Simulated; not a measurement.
A run of the program is set up as follows.

input.yaml

```yaml
crystal:
  lattice:
    - [3.086, 0.0, 0.0]
    - [-1.543, 2.6725543961, 0.0]
    - [0.0, 0.0, 3.306]
  atoms:
    - { symbol: Nb, position: [0.0, 0.0, 0.0] }
    - { symbol: B, position: [0.6666666667, 0.3333333333, 0.5] }
    - { symbol: B, position: [0.3333333333, 0.6666666667, 0.5] }
hamiltonian:
  xc: lda
  pseudopotentials: { kind: paw }
kpoints:
  mp_grid: { grid: [10, 10, 8] }
  band_path:
    path:
      - [[0.0, 0.0, 0.0], [0.5, 0.0, 0.0], [0.3333333333, 0.3333333333, 0.0], [0.0, 0.0, 0.0], [0.0, 0.0, 0.5], [0.5, 0.0, 0.5], [0.3333333333, 0.3333333333, 0.5], [0.0, 0.0, 0.5]]
      - [[0.5, 0.0, 0.5], [0.5, 0.0, 0.0]]
      - [[0.3333333333, 0.3333333333, 0.0], [0.3333333333, 0.3333333333, 0.5]]
    npoints: 14
scf:
  occupations: { method: fermi_dirac, width: 0.05 }
  n_extra_bands: 7
output:
  forces: true
  stress: true
  eigenvalues: true
  fatbands: false
```

Potentials or basis: built-in PAW.

Launch:

```bash
$ dft run input.yaml --threads 2 --pin off --max-ram 5632MiB --backend cpu --events-out ev --progress --plain --runs-dir out
```

Predict the pressure.

-5.0 GPa.

Estimate the band gap on the k mesh.

none (metal or under the smearing width).

Stress tensor (GPa, compression positive):
```
-4.68  0.00  0.00
 0.00 -4.68  0.00
 0.00  0.00 -5.73
```

Caveat: the PAW data sets come from PBE, with cores solved anew for the run's functional, which leaves a small shift of forces and pressure.

Time and hardware: the LDA band structure behind this (3 atoms in its input) needed 1.2 s of wall time on 2 threads of Intel Xeon Platinum 8375C (Ice Lake), with a peak memory of 0.36 GiB. The host was shared, so the time is rough. The program was a development build.
